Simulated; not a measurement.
# RhPb under strain

These are results of DFT PBEsol, scalar-relativistic, plane waves, PAW, not measurements. Run with 420 eV cutoff, 6×6×8 k-mesh, Gaussian smearing of 0.10 eV, no spin polarisation.

Reference structure (relaxed):

```yaml
crystal:
  lattice:
    - [5.66276, 0.00000, 0.00000]
    - [-2.83138, 4.90409, 0.00000]
    - [0.00000, 0.00000, 4.44270]
  atoms:
    - { symbol: Rh, position: [0.50000, 0.00000, 0.00000] }
    - { symbol: Rh, position: [0.50000, 0.50000, 0.00000] }
    - { symbol: Rh, position: [0.00000, 0.50000, 0.00000] }
    - { symbol: Pb, position: [0.33333, 0.66667, 0.50000] }
    - { symbol: Pb, position: [0.66667, 0.33333, 0.50000] }
    - { symbol: Pb, position: [0.00000, 0.00000, 0.00000] }
```

Deformation: biaxial strain in the a-b plane, with the length and tilt of c and the atoms relaxed, all within the symmetry that the strain leaves. Energies are extrapolated to zero smearing. Stress is positive in compression, on the Cartesian axes of the cell above.

Spin–orbit coupling is left out, which can shift energies with elements as heavy as these.

Strains computed: -6.0, -4.0, -2.0, +2.0, +4.0, +6.0 %.

Q: At which strain does the energy stand 65.3 meV/atom over the relaxed crystal with σxx = 13.76, σyy = 13.76, σzz = -0.01 GPa?

A: -4.0 %.

Wall time of the runs with 6 atoms in the input, where recorded: PBEsol single point, 14 s on one thread of Arm Neoverse V1; PBEsol cell relaxation (6 runs), 47 to 74 s each on one thread of Intel Xeon Platinum 8259CL (Skylake/Cascade Lake). The times give a sense of scale, and aren't a controlled comparison. The hosts were shared, so the times are rough. The program was a development build.
